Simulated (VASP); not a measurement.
**BaHg in VASP: convergence with SIGMA**

Crystal: BaHg.

```xyz
2
Lattice="4.1788 0.0000 0.0000 0.0000 4.1788 0.0000 0.0000 0.0000 4.1788" Properties=species:S:1:pos:R:3 pbc="T T T"
Hg    2.0894    2.0894    2.0894
Ba    0.0000    0.0000    0.0000
```

The cell comes from a database or a generator and needn't be the stable form of this composition.

| Property | Result |
| --- | --- |
| Program | VASP 6.6.1 |
| Task | single point |
| Functional | PBE |
| Potentials or basis | VASP PAW PBE potentials, release 64 (Hg, Ba_sv) |
| Cutoff | 520 eV |
| k mesh | 7 × 7 × 7 |
| Occupations | fermi-dirac, width 0.3 eV |
| Spin | no spin polarisation |

These are the settings of the first run; the series varies SIGMA, with any setting tied to it.

Hardware: 1 thread of Intel(R) Xeon(R) 6975P-C (Granite Rapids), with other jobs on the host.

Question: The values tried are 0.3 eV, 0.2 eV, 0.15 eV, 0.1 eV, 0.05 eV, 0.02 eV, 0.01 eV, loosest first. From which on does the energy stay within 1 meV/atom of the tightest run that finished?

Answer: From 0.02 eV on.

| SIGMA | energy less the tightest run, at zero smearing (meV/atom) | pressure (GPa) | SCF cycles | CPU time (s) | peak memory (GiB) |
| --- | --- | --- | --- | --- | --- |
| 0.3 eV | -0.47 | 1.08 | 12 | 6.5 | 0.18 |
| 0.2 eV | -0.72 | 0.88 | 12 | 6.5 | 0.18 |
| 0.15 eV | -1.43 | 0.81 | 12 | 6.4 | 0.18 |
| 0.1 eV | -1.67 | 0.76 | 12 | 6.4 | 0.18 |
| 0.05 eV | -1.32 | 0.74 | 12 | 6.7 | 0.18 |
| 0.02 eV | -0.40 | 0.75 | 12 | 6.4 | 0.18 |
| 0.01 eV | 0.00 | 0.75 | 12 | 6.5 | 0.18 |

Against the tightest run, the pressure stays within 0.1 GPa from 0.15 eV on. Narrower smearing needs a denser k mesh, so at a fixed mesh the narrowest width isn't the most accurate. The tightest run that finished is the yardstick and may itself not be fully converged.

Spin-orbit coupling is left out, which matters for the levels of Ba, Hg.
